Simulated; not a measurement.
# A vibration from a frozen displacement in CaF2

Theory: DFT r2SCAN, scalar-relativistic, plane waves, PAW. Cutoff 500 eV, Γ-centred 8×8×8 k-points, Gaussian smearing of 0.05 eV. No spin polarisation. Energies are free energies at this smearing, counted from the undisturbed cell; pressure is positive in compression.

Zero of the scan (relaxed at this level):

```
Ca F
1.0
     0.00000    2.71945    2.71945
     2.71945    0.00000    2.71945
     2.71945    2.71945    0.00000
Ca F
1 2
Direct
  0.00000 0.00000 0.00000
  0.25000 0.25000 0.25000
  0.75000 0.75000 0.75000
```

Every Ca atom is moved by x along the Cartesian unit vector (0.577, -0.577, -0.577); the cell and all other atoms stay fixed. The cell's volume is 40.22 Å³; the moved atoms weigh 40.078 u together and the others 37.997 u. Some rows repeat others by symmetry and weren't run.

```csv
x (Å),ΔE (meV/cell),total force on the moved atoms along the move (eV/Å),pressure (GPa)
-0.2000,106.26,1.1407,1.8374
-0.1750,79.97,0.9656,1.3992
-0.1500,57.87,0.8038,1.0248
-0.1250,39.68,0.6533,0.7120
-0.1000,25.13,0.5120,0.4589
-0.0750,14.02,0.3778,0.2637
-0.0500,6.20,0.2491,0.1249
-0.0250,1.55,0.1237,0.0420
0.0000,0.00,0.0000,0.0143
0.0250,1.55,-0.1237,0.0420
0.0500,6.20,-0.2491,0.1249
0.0750,14.02,-0.3778,0.2637
0.1000,25.13,-0.5120,0.4589
0.1250,39.68,-0.6533,0.7120
0.1500,57.87,-0.8038,1.0248
0.1750,79.97,-0.9656,1.3992
0.2000,106.26,-1.1407,1.8374
```

What frequency belongs to this motion?

The force constant is k = −dF/dx = 4.947 eV/Å², from the parabola through x = -0.0250, 0 and 0.0250. In every cell the moved atoms swing against the rest, so the mass is μ = m₁m₂/(m₁ + m₂) = 19.505 u, and ν̃ = 521.5 cm⁻¹ × √(|k|/μ) = 263 cm⁻¹. To first order in x, and within 1 %, the force on every atom lies along the move and, within each of the two groups, in proportion to the atom's mass, so this is itself a mode at the zone centre of this cell, taken without macroscopic field (the transverse frequency in a polar insulator).

How far does the harmonic law reach?

At x = -0.200 Å, kx²/2 = 98.93 meV against the computed 106.26 meV (+7.4 %): the well is still close to harmonic there.

The pressure changes with x². What does that say about the frequency under compression?

With E = k(V)x²/2, k ∝ V^(−2γ) and x scaling with the cell as V^(1/3), P − P0 = −∂E/∂V = (2γ − 2/3) ΔE/V. At x = 0.0500 Å, V(P − P0) = 40.22 × 0.11062 / 160.2 eV = 27.77 meV and ΔE = 6.20 meV, so γ = 1/3 + V(P − P0)/(2ΔE) = 2.57. This is the Grüneisen parameter of the motion under uniform scaling of the cell: shrinking the cell evenly by 1 % in volume raises the frequency by about 2.57 %.

Cost: 9 runs of about 1.1 core-minutes in all, on Arm Neoverse V2 (shared hosts).